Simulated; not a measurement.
Rigid cleavage in AlGaN₂

Computed with an electronic-structure code, DFT LDA, scalar-relativistic, plane waves, PAW. The runs took a 420 eV cutoff, a Γ-centred 7×7×2 mesh and Gaussian smearing (0.05 eV). No spin polarisation. Energies are free energies at this smearing, counted from the undisturbed cell; pressure is positive in compression.

Zero of the scan (relaxed at this level; it needn't be the usual structure):

```
Al Ga N
1.0
    -3.11529    0.00000    0.00000
     0.00000   -3.11529    0.00000
     0.00000    0.00000   13.15299
Al Ga N
3 3 6
Direct
  0.50000 0.50000 0.12337
  0.50000 0.50000 0.45670
  0.50000 0.50000 0.79003
  0.00000 0.00000 0.29003
  0.00000 0.00000 0.62337
  0.00000 0.00000 0.95670
  0.50000 0.00000 0.20338
  0.50000 0.00000 0.53672
  0.50000 0.00000 0.87005
  0.00000 0.50000 0.04335
  0.00000 0.50000 0.37668
  0.00000 0.50000 0.71002
```

The cut lies on the cell's a–b face, a (0 0 1) plane (indices in the standard cell, whose axes needn't be the Cartesian ones shown) of area 9.71 Å², between layers 1.14 Å apart. Vector c is lengthened by d along the normal with the atoms' Cartesian places fixed: one unrelaxed cut a cell.

| d (Å) | energy (J/m²) | traction dE/dd (GPa) | gap on the mesh (eV) |
| --- | --- | --- | --- |
| -0.30 | 1.13 | -77.1 | 2.83 |
| -0.15 | 0.27 | -37.1 | 3.03 |
| 0.00 | 0.00 | 0.0 | 3.05 |
| 0.25 | 0.64 | 47.4 | 2.34 |
| 0.50 | 2.18 | 72.7 | 0.95 |
| 0.75 | 4.10 | 77.1 | 0.00 |
| 1.00 | 5.84 | 61.9 | 0.00 |
| 1.50 | 8.25 | ? | 0.00 |
| 2.00 | 9.32 | 14.3 | 0.00 |
| 3.00 | 10.06 | 2.9 | 0.03 |
| 4.50 | ? | ? | 0.00 |
| 6.00 | ? | 0.2 | 0.00 |

Where the gap reads zero the k-mesh, chosen for the insulator, is on the coarse side.

Problem. Give the withheld values.

Solution. traction dE/dd (GPa) at d (Å) = 1.50: 33.0; energy (J/m²) at d (Å) = 4.50: 10.24; traction dE/dd (GPa) at d (Å) = 4.50: 0.5; energy (J/m²) at d (Å) = 6.00: 10.28.

Cost: 12 runs of about 11 core-minutes in all, on Intel Xeon Processor @ 2.50GHz (Skylake/Cascade Lake) (shared hosts).